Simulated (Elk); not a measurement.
**AgCl: near-edge spectrum at the Cl L2,3 edge**

```xyz
2
Lattice="0.0000 2.7727 2.7727 2.7727 0.0000 2.7727 2.7727 2.7727 0.0000" Properties=species:S:1:pos:R:3 pbc="T T T"
Ag    0.0000    0.0000    0.0000
Cl    2.7727    2.7727    2.7727
```

Atom numbers follow the list: Ag1, Cl2.

The conventional cell has a = 5.545 Å, b = 5.545 Å, c = 5.545 Å, α = 90.00°, β = 90.00°, γ = 90.00°. Around Ag (atom 1) lie 6 Cl at 2.77 Å. Cl (atom 2) has 6 Ag at 2.77 Å as nearest neighbours.

The cell is the one relaxed in the Materials Project (mp-22922), not relaxed further here; entries there can be hypothetical.

The calculation used Elk 11.2.3 with local patches, DFT, PBE, all-electron APW+lo, Dirac cores, scalar-relativistic bands with second-variational spin-orbit coupling.

Numerical set-up: a Γ-centred 9×9×9 k mesh, Fermi–Dirac smearing of 0.272 eV, R·Kmax = 8 on the mean sphere radius, lmax = 10, no spin polarisation; Elk's stock basis has no local orbital for empty d or f shells, so empty levels can lie too high; no run of a second program bears this one out, and levels, gaps and moments can depend on Elk's basis and start; second-variational spin–orbit splittings of p shells run somewhat low.

The Cl 2p shell is put among the bands by a local orbital, and Im ε is summed over dipole transitions between independent particles: no core hole and no many-body shifts, Lorentzian width 0.27 eV, then smoothed by a Gaussian of σ = 0.45 eV. The mean is that of the xx, yy and zz components. Energies count from the threshold (the core level to the lowest empty state), 185 eV on the Kohn–Sham scale; measured edges lie higher. Transitions from the deeper spin–orbit partner start 1.7 eV higher, and overlap the range shown. Heights depend on the basis. Peak positions grow less certain, by 1 to 2 eV, past some 12 eV over an onset, and fine ripples come from the finite k mesh.

Intensity scaled to 100 at the maximum of the mean:

```csv
E − threshold (eV),mean
-1.5,2
-0.9,2
-0.3,3
0.3,4
0.9,7
1.5,12
2.1,18
2.7,25
3.3,29
3.9,28
4.5,28
5.1,31
5.7,33
6.3,38
6.9,51
7.6,56
8.2,49
8.8,45
9.4,41
10.0,37
10.6,35
11.2,37
11.8,42
12.4,47
13.0,56
13.6,68
14.2,74
14.8,84
15.4,97
16.0,97
16.6,85
17.2,84
17.8,81
```

(1) List the distinct peaks of the mean spectrum (prominence of 5 units or more within this range), on the full energy grid.

## Answers

(1) 7.4 eV (56), 15.7 eV (100).

The Elk run behind this (2 atoms in its input) took 2.4 min on one thread (processor not recorded).
